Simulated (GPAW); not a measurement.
MoSe2:

```
Mo Se
1.0
     3.28800    0.00000    0.00000
    -1.64400    2.84749    0.00000
     0.00000    0.00000   12.90000
Mo Se
2 4
Direct
  0.66667 0.33333 0.75000
  0.33333 0.66667 0.25000
  0.66667 0.33333 0.37500
  0.33333 0.66667 0.87500
  0.66667 0.33333 0.12500
  0.33333 0.66667 0.62500
```

- Program: GPAW 26.7.0
- Task: relaxation of cell and atoms
- Functional: mBEEF
- Potentials or basis: GPAW PAW data sets (gpaw-data 1.2.1)
- Cutoff: 600 eV
- Basis: pw
- k mesh: 6 × 6 × 2
- Occupations: fermi-dirac, width 0.05 eV
- Spin: no spin polarisation

At the start: pressure 4.3 GPa; volume 20.13 Å³/atom.

Task: Where does the relaxation end?

Result: Over 14 steps the energy falls by 31.1 meV/atom and the volume is 22.89 Å³/atom (+13.7 %); space group P6_3/mmc (No. 194, to 0.05 Å).

Step by step:
```
step  energy change (eV)  largest force (eV/Å)  pressure (GPa)  volume (Å³)
   1              0.0000                0.3888            4.28       120.78
   2             -0.0204                0.1999            3.24       121.24
   3             -0.0420                0.1785            1.09       122.42
   4             -0.0460                0.2200            0.77       122.77
   5             -0.0752                0.3717           -0.87       125.62
   6             -0.1033                0.3608           -1.72       128.82
   7             -0.1320                0.1621           -1.76       132.75
   8             -0.1405                0.0049           -1.24       134.02
   9             -0.1459                0.1053           -0.74       134.28
  10             -0.1561                0.2233            0.10       134.32
  11             -0.1689                0.2608            0.79       134.44
  12             -0.1805                0.1666            0.89       135.15
  13             -0.1855                0.0428            0.41       136.41
  14             -0.1866                0.0043            0.07       137.33
```

Final structure:
```cif
data_structure
_symmetry_space_group_name_H-M 'P 1'
_symmetry_Int_Tables_number 1
_cell_length_a 3.2957
_cell_length_b 3.2957
_cell_length_c 14.5998
_cell_angle_alpha 90.000
_cell_angle_beta 90.000
_cell_angle_gamma 120.000
_cell_volume 137.33
loop_
_atom_site_label
_atom_site_type_symbol
_atom_site_fract_x
_atom_site_fract_y
_atom_site_fract_z
_atom_site_occupancy
Mo1 Mo 0.66667 0.33333 0.75000 1
Mo2 Mo 0.33333 0.66667 0.25000 1
Se1 Se 0.66667 0.33333 0.36245 1
Se2 Se 0.33333 0.66667 0.86245 1
Se3 Se 0.66667 0.33333 0.13755 1
Se4 Se 0.33333 0.66667 0.63755 1
```

Caveat: the k mesh is coarse; the real-space grid changes only in steps as the cell moves; the PAW data sets were made with another functional, which shifts forces and pressure a little; the volume moved by +14 % from the deposited cell, more than functionals usually miss.

The mBEEF cell relaxation behind this (6 atoms in its input) took 51 min of wall time on one thread of Arm Neoverse V1. The host was shared with other jobs.
